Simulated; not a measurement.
## LaS in the rocksalt structure

**What was measured.** A cell as deposited of cubic LaS (space group Fm-3m), temperature not stated, from the Crystallography Open Database (1970), has a = 5.854 Å and 25.08 Å³/atom.

Method: r²SCAN, scalar-relativistic; no spin polarisation; PAW, 500 eV, Γ-centred 10×10×10 mesh, 0.05 eV Gaussian smearing; PAW files: the program's generated set soft_2.

```
CELL_PARAMETERS angstrom
0.00000 2.94430 2.94430
2.94430 0.00000 2.94430
2.94430 2.94430 0.00000
ATOMIC_POSITIONS crystal
La 0.50000 0.50000 0.50000
S 0.00000 0.00000 0.00000
```

The start was a prototype's sites filled with these elements; the Crystallography Open Database holds the compound in this structure.

The cell above was scaled in volume, its shape and atoms being fixed by the lattice's symmetry. Energies are counted from the cell above.

```tsv
V (Å³/atom)	ΔE (meV/atom)	P (GPa)
24.50	11.5	3.8
25.01	2.8	1.8
25.52	0.0	0.0
26.03	2.6	-1.6
26.54	10.0	-3.0
27.31	29.0	-4.9
```

Question: What do the points give for the equilibrium volume, the bulk modulus and its pressure derivative (third-order Birch–Murnaghan)?

Answer: V0 = 25.52 Å³/atom, B0 = 84 GPa, B0′ = 4.5.

B0·V0 = 84.1 GPa × 25.52 Å³ = 13.40 eV/atom sets the scale: near the minimum ΔE ≈ ½ B0 V0 x², with x = V/V0 − 1, and a pressure of 0.8 GPa squeezes the volume by about 1 %. At the ends of the curve: x = −4.0 % predicts 10.7 meV/atom and the run gives 11.5; x = +7.0 % predicts 32.8 meV/atom and the run gives 29.0. The lopsidedness is anharmonic: atoms resist being pushed together more than being pulled apart.

**Comparison.** The computed cell (5.889 Å, 25.52 Å³/atom) differs from the database's by +1.8 % in volume, about +0.6 % in length. The static lattice lacks zero-point motion and thermal expansion, roughly 0.6 to 1.4 % in volume at 300 K (room temperature assumed) by Grüneisen's rule, γ·3k_BT/(B0·V0) with γ of 1 to 2.5, so this level's own overestimate is larger than the figure, nearer 2.4 to 3.2 %.

No spin–orbit coupling, a notable omission for heavy elements. The cell is a metal with an odd number of electrons, and spin polarisation wasn't tried.

Run times: 6 of the runs behind this (r2SCAN single point; inputs of 2 atoms) took 1.4 to 7 s of wall time each (median 1.6 s), on 2 threads of Intel Xeon 6975P-C (Granite Rapids). Launch command: `dft run input.yaml --threads 2 --pin off --max-ram 3072MiB --backend cpu --events-out ev --progress --plain --runs-dir out`. The hosts were shared with other jobs. The program was a development build.
